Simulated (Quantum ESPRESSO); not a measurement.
## K2Te under changes of volume

One of the cells (45.145 Å³/atom); the others are scaled copies at fixed shape and fractional positions:

```
CELL_PARAMETERS angstrom
0.00000 4.07600 4.07600
4.07600 0.00000 4.07600
4.07600 4.07600 0.00000
ATOMIC_POSITIONS crystal
Te 0.00000 0.00000 0.00000
K 0.75000 0.75000 0.75000
K 0.25000 0.25000 0.25000
```

| Property | Result |
| --- | --- |
| Program | Quantum ESPRESSO 7.5 |
| Functional | PBEsol |
| Potentials or basis | GBRV 1.5 PBEsol |
| Cutoff | 612 eV |
| Density cutoff | 4898 eV |
| k mesh | 6 × 6 × 6 |
| Occupations | fermi-dirac, width 0.05 eV |
| Spin | no spin polarisation |

```csv
volume (Å³/atom),energy over the lowest point (meV/atom),pressure (GPa),gap on the mesh (eV)
42.436,3.23,0.5,2.25
43.339,0.67,0.1,2.20
44.242,0.00,-0.2,2.16
45.145,0.88,-0.5,2.11
46.048,3.26,-0.7,2.07
46.951,?,?,?
47.854,11.78,-1.1,1.99
```

**Question.** What does the run at 46.951 Å³/atom give?

**Answer.** Energy over the lowest point 6.91 meV/atom; pressure -0.9 GPa; gap on the mesh 2.03 eV.

Worked out: A Birch-Murnaghan fit of order 3 (a polynomial in V^(-2/3)) to the other rows has its minimum at 44.17 Å³/atom with B0 = V·E''(V) = 14.2 GPa and B' = 4.5. It gives 6.94 meV/atom at 46.951 Å³/atom, against the run's 6.91, and -dE/dV = -0.8 GPa, against -0.9. A straight line through the other rows of the gap, of slope -2.16 eV per unit of ln V, gives 2.03 eV, against the run's 2.03.

Energies are extrapolated to zero smearing.

Caveats: spin-orbit coupling is left out, which moves the levels of the heavy elements.

A mesh can miss the band edges.

Cost: 7 timed runs behind this (PBEsol single point; inputs of 3 atoms) took 50 to 65 s of wall time each (median 59 s), on 2 MPI ranks of AMD EPYC 7571. Launch command: `OMP_NUM_THREADS=1 mpirun -n 2 pw.x -nk 2 -in pw.in > pw.out`. The hosts were shared with other jobs, which can slow a run.
